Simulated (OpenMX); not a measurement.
Runs of OpenMX 3.8.5 on AlP. The structure is cubic, space group F-43m (No. 216). Conventional cell: a = 5.451 Å, b = 5.451 Å, c = 5.451 Å, α = 90.00°, β = 90.00°, γ = 90.00°. P (site symmetry -43m) has 4 Al at 2.36 Å as nearest neighbours. Around Al (site symmetry -43m) lie 4 P at 2.36 Å. 

```csv
task,potentials or basis,max SCF cycles,"grid points, held for all volumes",gap on the mesh (eV),pressure (GPa),V0 of scaled cells (Å³/atom),B0 (GPa)
band structure,"OpenMX 2013 PBE set, P7.0-s2p2d1, Al7.0-s2p1d1, grid cutoff 300 Ry",100,-,(a),(c),-,-
equation of state,"OpenMX 2013 PBE set, P7.0-s3p2d2f1, Al7.0-s3p2d2, fixed grid of 32 × 32 × 32 points",-,32 × 32 × 32,-,-,(b),84
equation of state,"OpenMX 2013 PBE set, P7.0-s2p2d1, Al7.0-s2p1d1, fixed grid of 32 × 32 × 32 points",-,32 × 32 × 32,-,-,21.32,79
band structure,"OpenMX 2013 PBE set, P7.0-s3p2d2f1, Al7.0-s3p2d2, grid cutoff 300 Ry",100,-,1.70,2.9,-,-
```

Alike in all rows: level PBE; no spin polarisation; cell as given; k mesh 9 × 9 × 9; smearing fermi-dirac 0.05 eV.

Q: Estimate the missing entries.

A: (a) 1.78; (b) 20.91; (c) 4.5.

Caveats: the basis of atomic orbitals isn't converged, which shifts pressures, moduli and gaps; volumes in these bases differ from converged ones by about 1 %, for some elements by several (some runs).

A k mesh can miss the band edges.

Of two of the runs behind this (PBE band structure; inputs of 2 atoms), the shorter took 27 s of wall time and the longer 2.9 min, on one thread of AMD EPYC 7571 or Arm Neoverse V2. Launch command: `openmx AlP.dat -nt 1 > AlP.std`. The hosts were shared with other jobs, which can slow a run.
